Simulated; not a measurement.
Geometry optimisation: input, command and trajectory.

```yaml
crystal:
  lattice:
    - [3.5238337844, 0.0, 0.0]
    - [0.0, 3.5238337844, 0.0]
    - [0.0, 0.0, 3.5238337844]
  atoms:
    - { symbol: Ga, position: [0.0, 0.0, 0.0] }
    - { symbol: Ni, position: [0.0, 0.5, 0.5], spin: 0.28 }
    - { symbol: Ni, position: [0.5, 0.0, 0.5], spin: 0.28 }
    - { symbol: Ni, position: [0.5, 0.5, 0.0], spin: 0.28 }
basis:
  ecutwfc: 420
kpoints:
  mp_grid: { grid: [12, 12, 12] }
hamiltonian:
  xc: pbesol
scf:
  occupations: { method: gaussian, width: 0.1 }
output:
  forces: true
  stress: true
  eigenvalues: true
  populations: true
magnetization:
  spin_polarized: true
relax:
  adjacent_minimum: "off"
  f_tol: 0.01
  max_steps: 60
  cell: { stress_tol: 0.1 }
```

```bash
dft run input.yaml --threads 1 --pin off --max-ram 2560MiB --backend cpu --events-out ev --progress --plain --runs-dir out
```

Level of theory: DFT PBEsol, scalar-relativistic, plane waves, PAW.

Of 4 frames 3 are shown, positions in Å and forces in eV/Å; the SCF threshold varies from step to step. Steps run on the plane waves of an earlier cell, with a Pulay correction in the pressure. The basis is chosen afresh for the last frame, the zero of the energies, and at times for earlier ones too; energy and pressure step there, also at an unchanged geometry.

```xyz
4
Lattice="3.5238 0.0000 0.0000 0.0000 3.5238 0.0000 0.0000 0.0000 3.5238" Properties=species:S:1:pos:R:3:forces:R:3 pbc="T T T" step=1 free_energy_over_end_meV_per_atom=0.16 pressure_GPa=0.98
Ga    0.0000    0.0000    0.0000    0.0000    0.0000    0.0000
Ni    0.0000    1.7619    1.7619    0.0000    0.0000    0.0000
Ni    1.7619    0.0000    1.7619    0.0000    0.0000    0.0000
Ni    1.7619    1.7619    0.0000    0.0000    0.0000    0.0000
4
Lattice="3.5268 0.0000 0.0000 0.0000 3.5268 0.0000 0.0000 0.0000 3.5268" Properties=species:S:1:pos:R:3:forces:R:3 pbc="T T T" step=2 free_energy_over_end_meV_per_atom=0.04 pressure_GPa=0.45
Ga    0.0000    0.0000    0.0000    0.0000    0.0000    0.0000
Ni    0.0000    1.7634    1.7634    0.0000    0.0000    0.0000
Ni    1.7634    0.0000    1.7634    0.0000    0.0000    0.0000
Ni    1.7634    1.7634    0.0000    0.0000    0.0000    0.0000
4
Lattice="3.5293 0.0000 0.0000 0.0000 3.5293 0.0000 0.0000 0.0000 3.5293" Properties=species:S:1:pos:R:3:forces:R:3 pbc="T T T" step=4 free_energy_over_end_meV_per_atom=0.00 pressure_GPa=0.00
Ga    0.0000    0.0000    0.0000    0.0000    0.0000    0.0000
Ni    0.0000    1.7647    1.7647    0.0000    0.0000    0.0000
Ni    1.7647    0.0000    1.7647    0.0000    0.0000    0.0000
Ni    1.7647    1.7647    0.0000    0.0000    0.0000    0.0000
```

It took 2.2 min on 1 thread of Intel(R) Xeon(R) Platinum 8259CL CPU @ 2.50GHz (Skylake/Cascade Lake) (shared host), peak memory 0.59 GiB.